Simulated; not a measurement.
# CrSe2 (P-3m1): notebook

One crystal, CrSe2, is run at these levels: PBE; tasks: single point.

Everything below comes from runs of the program. Logs are shortened: lines on timing, memory, paths and dates and some standing lists are left out, and cuts for length are marked.

## 1. Starting point

It takes space group P-3m1 (No. 164, trigonal). Conventional cell: a = 3.528 Å, b = 3.528 Å, c = 5.773 Å, α = 90.00°, β = 90.00°, γ = 120.00°. Around Se (site symmetry 3m) lie 3 Cr at 2.49 Å. Cr (site symmetry -3m) has 6 Se at 2.49 Å as nearest neighbours.

The cell comes from a database or a generator and needn't be the stable form of this composition.

## 2. Single point, PBE, collinear spin, ferromagnetic start

The input, input.yaml:

```yaml
crystal:
  lattice:
    - [3.5280658036, 0.0, 0.0]
    - [-1.7640329018, 3.0553946121, 0.0]
    - [0.0, 0.0, 5.7730268628]
  atoms:
    - { symbol: Se, position: [0.3333333333, 0.6666666667, 0.24714899] }
    - { symbol: Se, position: [0.6666666667, 0.3333333333, 0.75285101] }
    - { symbol: Cr, position: [0.0, 0.0, 0.0], spin: 3.0 }
hamiltonian:
  xc: pbe
  pseudopotentials: { kind: paw }
magnetization:
  spin_polarized: true
kpoints:
  mp_grid: { grid: [9, 9, 5] }
scf:
  occupations: { method: gaussian, width: 0.021 }
output:
  forces: true
  stress: true
  eigenvalues: true
```

Potentials or basis: built-in PAW.

On the command line:

```
$ dft run input.yaml --threads 2 --pin off --max-ram 5632MiB --backend cpu --events-out ev --progress --plain --runs-dir out
```

What it wrote:

```text
Warning: RAYON_NUM_THREADS=2 ignored (pool sized by the plan → 2); use --threads N
Engine: dft, x86_64-unknown-linux-gnu
Pseudopotentials: kind: paw
Pseudopotential: Se, paw, valence charge 16, recommended cutoff 420 eV (normal), Se.paw
Pseudopotential: Cr, paw, valence charge 14, recommended cutoff 420 eV (normal), Cr.paw
Functional definition: PBE
  parameter kappa = 0.804
  parameter beta = 0.06672455060314922
  exchange = pbe_x(kappa = kappa, mu = beta*pi^2/3)
  correlation = pbe_c(beta = beta)
Crystal: 3 atoms, lattice volume = 62.231 Å³
Basis set: ecut = 420 eV, 1213 PW (Γ), exchange–correlation on 48×48×80 points (8 copies of the dense FFT grid, shifted against one another)
Bands: 30, of which v1, the nominal top of the filled ones, is band 23 counted from 1 (22 counted from 0)
Symmetry: 12 space group operations
Space group: P-3m1 (ITA 164), of the structure as read, at distance tolerance 4.0e-5 Å
Magnetic group: BNS 164.85 (UNI 1315), of the structure as read, at distance tolerance 4.0e-5 Å
k-points: 50 of 405
Non-local potential: Se, projectors of the file, l = 0: 2, l = 1: 2, l = 2: 3, l = 3: 1
Non-local potential: Cr, projectors of the file, l = 0: 3, l = 1: 2, l = 2: 3, l = 3: 1
PAW form: soft (Blöchl's): semilocal exchange-correlation on the pseudo side does not see the compensation charge
PAW one-centre angular grid: Se, 590 points (default); XC on 64 Gauss nodes
PAW one-centre angular grid: Cr, 590 points (default); XC on 64 Gauss nodes
Initial density: superposition of atomic densities (chi_scale 0.1, normalization cell, long waves kept (reshape's long-wave potential 0.06 eV rms))
Starting moments: Σ|m| = 3 μB on 1 of 3 sites
Initial wavefunctions: pseudopotential atomic-orbital guess
Functional: x = pbe(κ = 0.804, μ = 0.2195149727645171), c = pbe(β = 0.06672455060314922)
SCF iter   1: F=—  HF=-14318.010438 eV  |F-HF|=—  |Δ(HF+E_count)|=         —  Δρ=2.80e-2 (↑2.80e-2 ↓2.47e-2)  dr2=2.06e0  dr2_m=1.20e-1  M=2.237 μB ∫|m|=2.835 μB  β_m=0.30  ethr=3.10e-3  ⟨swp⟩=5.3  Hψ=11164  notcnv=0
Mixer restart at iter 1: flushing history
[... 10 lines left out ...]
SCF iter   9: F=—  HF=-14317.266603 eV  |F-HF|=—  |Δ(HF+E_count)|=   1.66e-5  Δρ=2.04e-4 (↑2.04e-4 ↓5.51e-5)  dr2=2.69e-5  dr2_m=5.14e-6  M=2.189 μB ∫|m|=3.173 μB  β_m=0.79  ethr=4.07e-7  ⟨swp⟩=3.0  Hψ=5204  notcnv=0  defer=226
SCF iter  10: F=—  HF=-14317.266618 eV  |F-HF|=—  |Δ(HF+E_count)|=   1.56e-5  Δρ=1.67e-4 (↑1.67e-4 ↓4.91e-5)  dr2=3.06e-5  dr2_m=2.70e-6  M=2.189 μB ∫|m|=3.174 μB  β_m=0.89  ethr=5.85e-8  ⟨swp⟩=2.4  Hψ=5148  notcnv=0  defer=226
SCF iter  11: F=—  HF=-14317.266625 eV  |F-HF|=—  |Δ(HF+E_count)|=   7.07e-6  Δρ=3.68e-5 (↑3.68e-5 ↓2.01e-5)  dr2=3.15e-6  dr2_m=7.34e-8  M=2.189 μB ∫|m|=3.174 μB  β_m=0.95  ethr=5.85e-8  ⟨swp⟩=2.1  Hψ=3554  notcnv=0  defer=226
SCF iter  12: F=—  HF=-14317.266626 eV  |F-HF|=—  |Δ(HF+E_count)|=   8.42e-7  Δρ=2.25e-5 (↑2.25e-5 ↓9.03e-6)  dr2=6.40e-7  dr2_m=3.80e-8  M=2.189 μB ∫|m|=3.174 μB  β_m=0.97  ethr=6.86e-9  ⟨swp⟩=2.0  Hψ=3859  notcnv=0  defer=226
SCF iter  13: F=—  HF=-14317.266627 eV  |F-HF|=—  |Δ(HF+E_count)|=   2.87e-7  Δρ=4.94e-6 (↑4.94e-6 ↓2.92e-6)  dr2=5.34e-8  dr2_m=1.83e-9  M=2.189 μB ∫|m|=3.174 μB  β_m=0.99  ethr=1.39e-9  ⟨swp⟩=2.0  Hψ=3657  notcnv=0  defer=226
SCF iter  14: F=-14317.266627 eV  HF=-14317.266627 eV  |F-HF|=3.98e-8  |Δ(HF+E_count)|=   4.13e-8  Δρ=4.77e-6 (↑4.77e-6 ↓2.20e-6)  dr2=4.38e-8  dr2_m=1.40e-9  M=2.189 μB ∫|m|=3.174 μB  ethr=1.16e-10  ⟨swp⟩=7.6  Hψ=11705  notcnv=0
SCF 1 converged in 14 iterations: F = -14317.266627 eV  dr2 = 4.38e-8
SCF converged after 14 iterations
Magnetization: 2.1894 μB (24.0947 up, 21.9053 down)
Absolute magnetization: 3.1512 μB (∫|ρ↑−ρ↓|, with the PAW one-centre terms)
Spin contamination: 0.2566 ħ² per cell (⟨S²⟩ above its minimum at these occupations)
Per-site moments (μB) at R_I (Å): [(-0.17263074546130883, 1.025859768643808), (-0.1726307454613085, 1.0258597686438078), (2.4095400419750947, 1.0258597686438078)]
Free energy (F): -14317.266627 eV
Harris-Foulkes:  -14317.266627 eV  (|F-HF|=3.98e-8)
Internal energy: -14317.266181 eV  (E = F + TS)
E sigma→0 (E₀):  -14317.266404 eV
Entropy (-TS):   -0.000446 eV (-0.149 meV/atom)
Fermi energy:    9.633486 eV
--- Per-component energies (eV) ---
  E_band       = -983.858761
  E_kinetic    = 577.857230
  E_local      = -6639.730224  (includes V_loc(G=0)·N_el)
  E_nonlocal   = -1109.481595
  E_hartree    = 3182.456717
  E_xc         = -347.018047
  E_vxc        = -373.046304  (∫ρ·V_xc dr)
  E_paw        = -5019.731833  (= ΣΔE_a)
  E_vpaw       = 195.638543  (= ΣTr[D̂ρ^β])
  E_aug_tail   = -0.000836  (compensation charges beyond the density's cutoff)
  E_ewald      = -4961.617592
  E_smearing   = -0.000446  (= −TS)
  E_closure    = -0.000000  (closes the sum)
  Σ components = -14317.266627   (vs F -14317.266627, Δ=0.00e0)
--- Forces (eV/Å), atoms counted from 1 ---
  atom   1  Se     0.00000000    -0.00000000     0.12135349
  atom   2  Se    -0.00000000     0.00000000    -0.12135349
  atom   3  Cr    -0.00000000     0.00000000     0.00000000
  max |Σ_I F_I| component: 1.39e-17 eV/Å
--- Stress (GPa, compression-positive) ---
       -0.087586       0.000000      -0.000000
        0.000000      -0.087586       0.000000
       -0.000000      -0.000000       1.158065
  P = ⅓ Tr σ = 0.3276 GPa (3.276 kbar)
--- Band table (eV; the first three rows and the last of 100) ---
  k-point 0 ↑: bands = ["-62.8759", "-37.6372", "-37.6372", "-37.6355", "-37.6355", "-37.6209", "-37.6209", "-37.6202", "-37.6202", "-37.6126", "-37.6123", "-34.2233", "-34.2233", "-34.2222", "-4.3195", "-2.5827", "4.2869", "6.8054", "6.8054", "8.5090", "8.5090", "8.8890", "10.4121", "10.4121", "10.5344", "12.4251", "12.4251", "15.3867", "15.8464", "18.8126"]
  k-point 1 ↑: bands = ["-62.8759", "-37.6373", "-37.6373", "-37.6354", "-37.6354", "-37.6208", "-37.6208", "-37.6203", "-37.6203", "-37.6125", "-37.6123", "-34.2233", "-34.2233", "-34.2222", "-4.2213", "-2.7675", "4.6873", "6.8180", "6.8180", "8.5057", "8.5057", "8.6845", "10.0209", "10.3307", "10.3307", "12.5379", "12.5379", "15.5177", "16.5026", "18.7279"]
  k-point 2 ↑: bands = ["-62.8759", "-37.6374", "-37.6374", "-37.6354", "-37.6354", "-37.6206", "-37.6206", "-37.6204", "-37.6204", "-37.6125", "-37.6123", "-34.2233", "-34.2233", "-34.2222", "-3.9939", "-3.1249", "5.5895", "6.8388", "6.8388", "7.8559", "8.5004", "8.5004", "9.5687", "10.2108", "10.2108", "12.7118", "12.7118", "15.7923", "17.3152", "18.5932"]
  k-point 49 ↓: bands = ["-60.2532", "-37.6706", "-37.6698", "-37.6698", "-37.6696", "-37.6532", "-37.6532", "-37.6528", "-37.6524", "-37.6422", "-37.6422", "-31.6610", "-31.6610", "-31.6517", "-2.5504", "-2.5504", "5.4412", "5.4412", "5.7121", "6.6938", "7.9800", "7.9800", "11.4720", "11.7422", "11.7422", "12.9969", "12.9969", "17.3844", "17.3844", "17.5291"]
```

Run time: 6.4 s. Hardware: 2 threads of Intel Xeon Platinum 8259CL at 2.50GHz (Skylake/Cascade Lake), shared host; peak memory 0.52 GiB.

Results:

| Item | Value |
| --- | --- |
| Free energy | -14317.2666 eV |
| Pressure | 0.3 GPa |
| Largest force | 0.121 eV/Å |
| Band gap on the k mesh | none (metal or under the smearing width) |
| Net moment | 2.19 μB per cell |
| Absolute moment | 3.15 μB per cell |
| Site moments | Se -0.17; Cr +2.41 μB |

Forces on the atoms (eV/Å):
```
Se   0.000  0.000  0.121
Se   0.000  0.000 -0.121
Cr   0.000  0.000  0.000
```

Caveat: this functional lacks dispersion, which binds the layers, so the pressure and a relaxed spacing across them are unreliable; a cell with one magnetic atom can't hold antiferromagnetic order, which such compounds often take.

## 3. Single point, PBE, collinear spin, ferromagnetic start

Changes to input.yaml since step 2:

```diff
@@ -17,3 +17,3 @@
 scf:
-  occupations: { method: gaussian, width: 0.021 }
+  occupations: { method: gaussian, width: 0.022 }
 output:
@@ -22 +22,5 @@
   eigenvalues: true
+  write_density: true
+  write_potential: true
+  elf: true
+  volumetric_format: npy
```

Potentials or basis: built-in PAW.

On the command line:

```
$ dft run input.yaml --threads 2 --pin off --max-ram 5632MiB --backend cpu --events-out ev --progress --plain --runs-dir out
```

It took 10 s on 2 threads of Intel Xeon Platinum 8259CL at 2.50GHz (Skylake/Cascade Lake), shared host; peak memory 0.52 GiB.

The run converged. Its results:

* Free energy: -14317.2666 eV
* Pressure: 0.3 GPa
* Largest force: 0.121 eV/Å
* Band gap on the k mesh: none (metal or under the smearing width)
* Net moment: 2.19 μB per cell
* Absolute moment: 3.15 μB per cell
* Site moments: Se -0.17; Cr +2.41 μB

Forces on the atoms (eV/Å):
```
Se   0.000  0.000  0.121
Se   0.000  0.000 -0.121
Cr   0.000  0.000  0.000
```

Stress tensor (GPa, compression positive):
```
-0.09  0.00  0.00
 0.00 -0.09  0.00
 0.00  0.00  1.16
```

Levels at points of the mesh, in eV from the Fermi level:
Spin up:
```tsv
k point	band 22	band 23	band 24	band 25	band 26	band 27
(0.00, 0.00, 0.00)	-0.74	0.78	0.78	0.90	2.79	2.79
```
Spin down:
```csv
k point,band 19,band 20,band 21,band 22,band 23,band 24,band 25,band 26
"(0.00, 0.00, 0.00)",-2.11,0.56,0.56,0.69,1.27,1.27,1.69,3.57
```

Caveat: this functional lacks dispersion, which binds the layers, so the pressure and a relaxed spacing across them are unreliable; a cell with one magnetic atom can't hold antiferromagnetic order, which such compounds often take.
